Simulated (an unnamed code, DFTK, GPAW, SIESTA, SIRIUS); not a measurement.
**One calculation of ZrS2, 5 ways**

```
CELL_PARAMETERS angstrom
3.69138 0.00000 0.00000
-1.84569 3.19683 0.00000
0.00000 0.00000 6.04108
ATOMIC_POSITIONS crystal
Zr 0.00233 0.00147 0.00065
S 0.32714 0.66818 0.24361
S 0.67227 0.34663 0.75504
```

The cell is a database's computed one, not the measured one.

Atoms were shifted at random by some hundredths of an Å from the given cell, which wasn't relaxed again for these runs.

Alike in all runs: task single point; functional PBEsol; k mesh 8 × 8 × 5; occupations fermi-dirac, width 0.05 eV; no spin polarisation; no spin-orbit coupling. Pressure is positive in compression and, in plane waves, holds the error of the finite cutoff.

| program and potentials | plane-wave cutoff (eV) | notes | pressure (GPa) | largest force (eV/Å) | energy over the undisturbed cell (meV/atom) |
| --- | --- | --- | --- | --- | --- |
| SIRIUS, PseudoDojo 0.4.1 PBEsol standard (scalar relativistic) | 915 | - | -4.33 | 0.604 | - |
| SIESTA, files PseudoDojo sr-pbesol-0.4.1-standard, DZP (energy shift 0.003 Ry; two zetas on semicore shells) | - | atomic basis | -3.49 | 0.360 | 3.39 |
| DFTK, PseudoDojo SR PBEsol 0.4.1 standard (PBEsol) | 898 | - | -4.34 | 0.604 | - |
| GPAW, PAW data sets generated for this functional | 600 | - | -4.64 | 0.631 | 11.00 |
| unnamed code, all-electron LAPW, scalar-relativistic | - | - | -4.36 | 0.610 | - |

Force on atom 3 (S), eV/Å:

| program and potentials | x | y | z |
| --- | --- | --- | --- |
| SIRIUS, PseudoDojo 0.4.1 PBEsol standard (scalar relativistic) | -0.050 | -0.137 | 0.586 |
| SIESTA, files PseudoDojo sr-pbesol-0.4.1-standard, DZP (energy shift 0.003 Ry; two zetas on semicore shells) | -0.054 | -0.142 | 0.326 |
| DFTK, PseudoDojo SR PBEsol 0.4.1 standard (PBEsol) | -0.050 | -0.137 | 0.586 |
| GPAW, PAW data sets generated for this functional | -0.051 | -0.137 | 0.614 |
| unnamed code, all-electron LAPW, scalar-relativistic | -0.050 | -0.137 | 0.592 |

The pressure spans -4.64 (GPAW, PAW data sets generated for this functional) to -3.49 GPa (SIESTA, files PseudoDojo sr-pbesol-0.4.1-standard, DZP (energy shift 0.003 Ry; two zetas on semicore shells)), with all-electron results at -4.36. Rows in atomic bases carry the error of their basis and grid, which can be large.

Differences between rows come from potentials, basis sets and numerical settings, since the functional is the same but for its coding. Runs on potential files found faulty are left out.

The negative pressures show that PBEsol favours a smaller volume than the one supplied, though they don't reveal whether the layers or the gaps between them would contract. The force on the listed sulfur atom points mainly towards its own zirconium plane, so it acts to thin the S-Zr-S sandwich and shorten the polar covalent Zr-S bonds.

The plane-wave pseudopotential results lie close to the all-electron ones, whereas SIESTA reproduces the in-plane forces but gives only 0.326 eV/Å along z, against 0.592 in LAPW. Symmetry offers a reason: in ideal octahedral 1T ZrS2, the threefold axis through sulfur cancels any in-plane force, leaving its height as the only free internal coordinate. A basis-induced shift of the preferred layer thickness would therefore appear almost entirely along z, and probably also contributes to the lower distortion energy, 3.39 against 11.00 meV/atom in GPAW. Good in-plane agreement thus doesn't validate the relaxed sulfur height.

Wall time with 3 atoms in the input: PBEsol single point in the unnamed code, 51 s on 2 threads. Time covers all that its run computed. The hosts were shared, so times are rough. The unnamed code was a development build.
